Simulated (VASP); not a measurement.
Crystal: SnSb.

```
Sb Sn
1.0
     0.00000    2.93714    2.93714
     2.93714    0.00000    2.93714
     2.93714    2.93714    0.00000
Sb Sn
1 1
Direct
  0.50000 0.50000 0.50000
  0.00000 0.00000 0.00000
```

Measurements of this composition are mostly on another form, of space group No. 166.

The cell isn't the ideal one: volume scaled by 0.88.

| Quantity | Value |
| --- | --- |
| Program | VASP 6.6.1 |
| Task | relaxation of cell and atoms |
| Functional | PBEsol |
| Dispersion | D4 |
| Potentials or basis | VASP PAW PBE potentials, release 64 (Sb, Sn_d) |
| Cutoff | 600 eV |
| k mesh | 8 × 8 × 8 |
| Occupations | gaussian, width 0.15 eV |
| Spin | collinear spin, typed start |
| Starting moments | [0.5, 0.0] μB |

At the start: pressure 6.5 GPa; volume 25.34 Å³/atom.

**Question.** Where does the relaxation end?

**Answer.** Over 3 steps the energy falls by 40.6 meV/atom and the volume is 27.52 Å³/atom (+8.6 %); space group Fm-3m (No. 225, to 0.05 Å); moment 0.00 μB per cell.

Step by step:
```
step  energy change (eV)  largest force (eV/Å)  pressure (GPa)  volume (Å³)
   1              0.0000                0.0000            6.48        50.68
   2             -0.0411                0.0000           -3.39        58.57
   3             -0.0811                0.0000           -0.02        55.05
```

Final structure:
```yaml
crystal:
  lattice:
    - [0.00000, 3.01930, 3.01930]
    - [3.01930, 0.00000, 3.01930]
    - [3.01930, 3.01930, 0.00000]
  atoms:
    - { symbol: Sb, position: [0.50000, 0.50000, 0.50000] }
    - { symbol: Sn, position: [0.00000, 0.00000, 0.00000] }
```

Caveat: the PAW data sets were made with another functional, which shifts forces and pressure a little; pairwise dispersion overbinds metals, which lowers pressure and volume.

The PBEsol+D4 cell relaxation behind this (2 atoms in its input) needed 56 s of wall time on one MPI rank of Intel Xeon 6975P-C (Granite Rapids). Launch command: `mpirun -np 1 vasp_std > vasp.out`. The host was shared with other jobs.
